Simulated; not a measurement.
Runs of the program on LuBi. It takes space group Fm-3m (No. 225, cubic). Conventional cell: a = 6.204 Å, b = 6.204 Å, c = 6.204 Å, α = 90.00°, β = 90.00°, γ = 90.00°. Bi (site symmetry m-3m) is surrounded by 6 Lu at 3.10 Å. Around Lu (site symmetry m-3m) lie 6 Bi at 3.10 Å. The cell comes from a database or a generator and needn't be the stable form of this composition.

| level | cell | target pressure (GPa) | gap on the mesh (eV) | pressure (GPa) | relaxed volume (Å³/atom) |
| --- | --- | --- | --- | --- | --- |
| PBE | relaxed | 0 | none | 0.0 | 30.33 |
| PBE | relaxed to 30 GPa | 30 | none | 30.0 | - |
| PBE+D3(BJ)-ATM | relaxed | - | none | 0.0 | 29.26 |
| PBE | relaxed to 5 GPa | 5 | none | 5.0 | - |
| PBE | relaxed | - | none | 0.0 | 30.33 |
| PBE | relaxed to 10 GPa | 10 | none | 10.0 | - |
| PBE+D4 | relaxed | - | none | 0.0 | (a) |
| PBE | relaxed to 20 GPa | 20 | none | 20.0 | - |

Alike in all rows: task relaxation of cell and atoms; potentials or basis built-in PAW; no spin polarisation; k mesh 8 × 8 × 8; cutoff (eV) 420; smearing fermi-dirac 0.05 eV.

**Question.** Fill in the values left out.

**Answer.** (a) 29.36.

Caveats: the plane-wave basis is chosen anew once the cell has moved, so the energies of steps on either side of that aren't comparable; spin-orbit coupling is left out, which moves the levels of the heavy elements; the volume moved by over 15 % (some runs); pairwise dispersion overbinds metals, which lowers pressure and volume (some runs).

A k mesh can miss the band edges, and the runs leave out spin-orbit coupling on Bi, Lu.

A gap of «none» marks a metal or a gap under the smearing width.

Timing: 8 timed runs behind this (inputs of 2 atoms) took 5.3 to 8.8 s of wall time each (median 6.2 s), on 2 threads of Arm Neoverse V2. Of these: PBE+D4 cell relaxation, 5.6 s; PBE cell relaxation (6 runs), 5.3 to 8.8 s each. Launch command: `dft run input.yaml --threads 2 --pin off --max-ram 5632MiB --backend cpu --events-out ev --progress --plain --runs-dir out`. Each time covers all that its run computed. The hosts were shared with other jobs. The program was a development build.
